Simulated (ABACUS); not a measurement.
## NiO2: equation of state with PBE

The system is NiO2.

```xyz
3
Lattice="2.7988 0.0000 0.0000 -1.3994 2.4238 0.0000 0.0000 0.0000 4.6183" Properties=species:S:1:pos:R:3 pbc="T T T"
Ni    0.0000    0.0000    2.3091
O     0.0000    1.6159    1.3576
O     1.3994    0.8079    3.2607
```

The cell comes from a database or a generator and needn't be the stable form of this composition.

```yaml
Program: ABACUS 3.10.1
Task: equation of state
Functional: PBE
Potentials_or_basis: PseudoDojo NC SR 0.4.1 PBE standard
Cutoff: 1361 eV
Density_cutoff: 5442 eV
Basis: DZP LCAO (the cutoffs set its grid)
k_mesh: 11 × 11 × 6
Occupations: fermi-dirac, width 0.05 eV
Spin: collinear spin, ferromagnetic start
Starting_moments: "[1.0, 0.0, 0.0] μB"
```

```yaml
Equilibrium_volume: 10.71 Å³/atom
Bulk_modulus_at_fixed_shape_and_positions: 179 GPa
Pressure_derivative_of_the_bulk_modulus: 4.4
```

Energy against volume, from the lowest point:
```tsv
volume (Å³/atom)	energy (meV/atom)
9.816	49.06
10.025	27.70
10.234	12.83
10.443	3.81
10.652	0.00
10.861	0.84
11.070	6.01
```

All runs of the series together: 2.7 min on 4 threads of Intel(R) Xeon(R) CPU @ 2.60GHz (Ice Lake) (shared host).

Caveat: the atomic orbitals were generated for these runs and aren't a published set; the cell was scaled at fixed shape and fractional positions, which overstates the stiffness of a crystal with free parameters, most of all of layers and chains; the basis of atomic orbitals isn't converged, which shifts pressures, moduli and gaps.
